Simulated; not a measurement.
# MoRh: pressure against volume

MoRh, P-6m2, a = 2.760 Å, c = 4.407 Å. The structure is a Materials Project entry; whether it is the stable form wasn't checked. The program: r2SCAN, PAW, 500 eV, Γ-centred 18×18×10 mesh on 2 atoms, Gaussian smearing 0.10 eV; no spin polarisation. Shape and atoms are relaxed at each volume; pressure is positive in compression.

| V (Å³/atom) | P (GPa) |
| --- | --- |
| 13.660 | ? |
| 14.096 | 9.13 |
| 14.532 | 0.00 |
| 14.968 | -7.72 |
| 15.404 | -14.24 |

Question: Take V0 = 14.532 Å³/atom, fit the third-order Birch–Murnaghan form to the other rows, and predict the missing pressure.

Answer: With the Eulerian strain f = ½[(V0/V)^(2/3) − 1] and y = P/[3f(1 + 2f)^(5/2)], the form is the line y = B0 + 1.5 B0 (B0′ − 4) f. Rows (f, y): 0.01026, 281.9; -0.00976, 277.0; -0.01905, 274.6. Means f = -0.006183, y = 277.83; Σ(Δf)² = 0.0004487, ΣΔfΔy = 0.1115; the slope is their ratio. y = 279.4 + 248.4 f GPa, so B0 = 279.4 GPa and B0′ = 4 + 2 × (248.4)/(3 × 279.4) = 4.59. At V = 13.660, f = 0.02106, y = 284.63 and P = 19.94 GPa. The run gave 19.94 GPa, the same to the digits shown. The form still works here, 33 % of the fitted range beyond its end.

Cost: 5 runs of about 3.8 core-minutes in all, on Intel Xeon 6975P-C (Granite Rapids) (shared hosts).